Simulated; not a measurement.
# PbSe (Clausthalite) (Fm-3m): settings compared, part 2 of 2

Earlier steps stand in the parts before.

**4. Relaxation of cell and atoms, RPBE+D3(BJ)**

Contents of input.yaml:

```yaml
crystal:
  lattice:
    - [0.0, 3.06065, 3.06065]
    - [3.06065, 0.0, 3.06065]
    - [3.06065, 3.06065, 0.0]
  atoms:
    - { symbol: Pb, position: [0.0, 0.0, 0.0] }
    - { symbol: Se, position: [0.5, 0.5, 0.5] }
hamiltonian:
  xc: rpbe
  pseudopotentials: { kind: paw }
  dispersion: d3bj
kpoints:
  mp_grid: { grid: [8, 8, 8] }
scf:
  occupations: { method: fermi_dirac, width: 0.05 }
output:
  forces: true
  stress: true
  write_density: true
  write_potential: true
  elf: true
  volumetric_format: npy
relax:
  f_tol: 0.01
  max_steps: 40
  cell: { stress_tol: 0.05 }
```

Potentials or basis: built-in PAW.

Run with:

```bash
$ dft run input.yaml --threads 2 --pin off --max-ram 5632MiB --backend cpu --events-out ev --progress --plain --runs-dir out
```

Log:

```text
Warning: RAYON_NUM_THREADS=2 ignored (pool sized by the plan → 2); use --threads N
Engine: dft, aarch64-unknown-linux-gnu
Pseudopotentials: kind: paw
Pseudopotential: Pb, paw, valence charge 14, recommended cutoff 420 eV (normal), Pb.paw
Pseudopotential: Se, paw, valence charge 16, recommended cutoff 420 eV (normal), Se.paw
Functional definition: RPBE
  parameter kappa = 0.804
  parameter beta = 0.06672455060314922
  exchange = rpbe_x(kappa = kappa, mu = beta*pi^2/3)
  correlation = pbe_c(beta = beta)
Crystal: 2 atoms, lattice volume = 57.342 Å³
Basis set: ecut = 420 eV, 1139 PW (Γ), exchange–correlation on 60×60×60 points (8 copies of the dense FFT grid, shifted against one another)
Bands: 19, of which v1, the nominal top of the filled ones, is band 15 counted from 1 (14 counted from 0)
Symmetry: 48 space group operations
Space group: Fm-3m (ITA 225), of the structure as read, at distance tolerance 3.9e-5 Å
k-points: 29 of 512
Non-local potential: Pb, projectors of the file, l = 0: 2, l = 1: 2, l = 2: 2, l = 3: 2
Non-local potential: Se, projectors of the file, l = 0: 2, l = 1: 2, l = 2: 3, l = 3: 1
PAW form: soft (Blöchl's): semilocal exchange-correlation on the pseudo side does not see the compensation charge
PAW frozen core: Pb, regenerated for the run's functional, and the local potential with it (the file was generated under x = pbe(κ = 0.804, μ = 0.2195149727645171), c = pbe(β = 0.06672455060314922))
PAW frozen core: Se, regenerated for the run's functional, and the local potential with it (the file was generated under x = pbe(κ = 0.804, μ = 0.2195149727645171), c = pbe(β = 0.06672455060314922))
[... 94 lines left out ...]
  E_paw        = -12335.546081  (= ΣΔE_a)
  E_vpaw       = -110.103103  (= ΣTr[D̂ρ^β])
  E_aug_tail   = -0.000420  (compensation charges beyond the density's cutoff)
  E_ewald      = -3209.232147
  E_disp       = -4.545129  (pairwise vdW)
  E_core_change = -0.196523  (= ΣΔE_core)
  E_smearing   = -0.000080  (= −TS)
  E_closure    = -0.000000  (closes the sum)
  Σ components = -17401.725639   (vs F -17401.725639, Δ=0.00e0)
--- Forces (eV/Å), atoms counted from 1 ---
  atom   1  Pb    -0.00000000     0.00000000     0.00000000
  atom   2  Se     0.00000000    -0.00000000     0.00000000
  max |Σ_I F_I| component: 1.30e-30 eV/Å
--- Stress (GPa, compression-positive) ---
       -0.011575      -0.000000      -0.000000
       -0.000000      -0.011575       0.000000
       -0.000000      -0.000000      -0.011575
  P = ⅓ Tr σ = -0.0116 GPa (-0.116 kbar)
--- Band table (eV; the first three rows and the last of 29) ---
  k-point 0: bands = ["-35.4941", "-35.4941", "-35.4899", "-35.4899", "-35.4899", "-4.7859", "-4.7859", "-4.7810", "-4.7810", "-4.7810", "-2.8562", "6.6964", "9.7194", "9.7194", "9.7194", "17.7408", "17.7408", "17.7408", "18.6379"]
  k-point 1: bands = ["-35.4941", "-35.4941", "-35.4899", "-35.4899", "-35.4899", "-4.7940", "-4.7940", "-4.7808", "-4.7719", "-4.7719", "-2.6945", "5.8871", "9.7794", "9.7794", "10.3584", "16.3287", "16.7579", "16.7579", "18.5636"]
  k-point 2: bands = ["-35.4941", "-35.4941", "-35.4899", "-35.4898", "-35.4898", "-4.8149", "-4.8149", "-4.7813", "-4.7481", "-4.7481", "-2.2383", "4.4236", "9.9526", "9.9526", "11.3097", "14.6653", "15.3195", "15.3195", "18.8381"]
  k-point 28: bands = ["-35.4941", "-35.4940", "-35.4898", "-35.4898", "-35.4896", "-5.0339", "-4.7937", "-4.7585", "-4.7585", "-4.6889", "-0.4777", "3.7041", "6.7707", "6.7707", "11.4365", "14.3253", "17.4682", "17.4682", "20.8841"]
--- Relaxed structure (5 steps of the walk, 5 accepted, 1 SCFs on fresh bases) ---
  F+E_penalty+E_count = -17401.72563934 eV   max|allowed force component| = 8.217e-31 eV/Å   (the final SCF, on the basis selected at the relaxed cell)
  cell:  # Å, volume = 47.3921 Å³
    - [8.932824095170081e-34, 2.872270187712221, 2.872270187712221]
    - [2.872270187712221, 2.3247634900086116e-34, 2.872270187712221]
    - [2.872270187712221, 2.872270187712221, -6.4488302291334815e-34]
  atoms:
    - { symbol: Pb, position: [1.4420431790335808e-35, -7.865690067485309e-36, -7.865690067485012e-36] }
    - { symbol: Se, position: [0.5, 0.5, 0.5] }
```

rho_z.tsv:

```text
# z_ang	rho[e/angstrom^3]
# format = dft-planar-average/11
# lattice	0.000000000	2.872270188	2.872270188
# lattice	2.872270188	0.000000000	2.872270188
# lattice	2.872270188	2.872270188	-0.000000000
# sites	2
# site	82	-0.000000000	0.000000000	0.000000000
# site	34	2.872270188	2.872270188	2.872270188
0.000000	8.187589e-1
0.135400	7.937119e-1
0.270800	7.254508e-1
0.406200	6.313681e-1
0.541600	5.309683e-1
0.677001	4.401591e-1
0.812401	3.699868e-1
0.947801	3.251497e-1
1.083201	3.074915e-1
1.218601	3.224571e-1
1.354001	3.826781e-1
1.489401	5.108614e-1
1.624801	7.292085e-1
1.760201	1.020927e0
1.895602	1.292464e0
2.031002	1.405987e0
2.166402	1.292464e0
2.301802	1.020927e0
2.437202	7.292085e-1
2.572602	5.108614e-1
2.708002	3.826781e-1
2.843402	3.224571e-1
2.978803	3.074915e-1
3.114203	3.251497e-1
3.249603	3.699868e-1
3.385003	4.401591e-1
3.520403	5.309683e-1
3.655803	6.313681e-1
3.791203	7.254508e-1
3.926603	7.937119e-1
```

Wall time 5.8 s (2 threads of Arm Neoverse V1, shared host); peak memory 0.36 GiB.

What came out:

| Quantity | Value |
| --- | --- |
| Free energy | -17401.7256 eV |
| Relaxed volume | 23.70 Å³/atom |
| Relaxed cell | a = 4.062 Å, b = 4.062 Å, c = 4.062 Å, α = 60.00°, β = 60.00°, γ = 60.00° |
| Space group after relaxing (to 0.05 Å) | Fm-3m (No. 225) |
| Energy gained by relaxing | 190.6 meV/atom |
| Ionic steps | 6 |
| Pressure after relaxing | 0.0 GPa |
| Band gap on the k mesh | 0.47 eV, direct |

The path:
```
step  energy change (eV)  largest force (eV/Å)  volume (Å³)
   1              0.0000                0.0000        57.34
   2             -0.3621                0.0000        49.36
   3             -0.3784                0.0000        46.57
   4             -0.3821                0.0000        47.45
   5             -0.3821                0.0000        47.39
   6             -0.3812                0.0000        47.39
```

Final structure:
```
CELL_PARAMETERS angstrom
0.00000 2.87227 2.87227
2.87227 0.00000 2.87227
2.87227 2.87227 0.00000
ATOMIC_POSITIONS crystal
Pb 0.00000 0.00000 0.00000
Se 0.50000 0.50000 0.50000
```

Caveat: the volume moved by over 15 %; the plane-wave basis is chosen anew once the cell has moved, so the energies of steps on either side of that aren't comparable; spin-orbit coupling is left out, which as a rule narrows the gap of such compounds by several tenths of an eV; the volume moved by -17 % from the deposited cell, more than functionals usually miss; the PAW data sets come from PBE, with cores solved anew for the run's functional, which leaves a small shift of forces and pressure.

**5. Overview**

```csv
level,gap on the mesh (eV),pressure (GPa),relaxed volume (Å³/atom)
PBEsol+D3(BJ),-,0.0,27.30
PBEsol+D4,0.09,0.0,27.76
RPBE+D3(BJ),0.47,0.0,23.70
```

Alike in all rows: task relaxation of cell and atoms; potentials or basis built-in PAW; no spin polarisation; cell relaxed; k mesh 8 × 8 × 8; cutoff (eV) 420; smearing fermi-dirac 0.05 eV.

Caveats: the plane-wave basis is chosen anew once the cell has moved, so the energies of steps on either side of that aren't comparable; the PAW data sets come from PBE, with cores solved anew for the run's functional, which leaves a small shift of forces and pressure; spin-orbit coupling is left out, which as a rule narrows the gap of such compounds by several tenths of an eV (some runs); the volume moved by over 15 % (some runs); the volume moved by -17 % from the deposited cell, more than functionals usually miss (some runs).

Absolute energies hang on the potentials; compare differences alone.

**6. Comparison with measurements**

Step 2. The cell as given is a measured one (28.67 Å³/atom); PBEsol+D3(BJ) puts the equilibrium volume -4.8 % from it, thermal expansion not counted.

Step 3. The cell as given is a measured one (28.67 Å³/atom); PBEsol+D4 puts the equilibrium volume -3.2 % from it, thermal expansion not counted.

Step 4. The cell as given is a measured one (28.67 Å³/atom); RPBE+D3(BJ) puts the equilibrium volume -17.4 % from it, thermal expansion not counted.
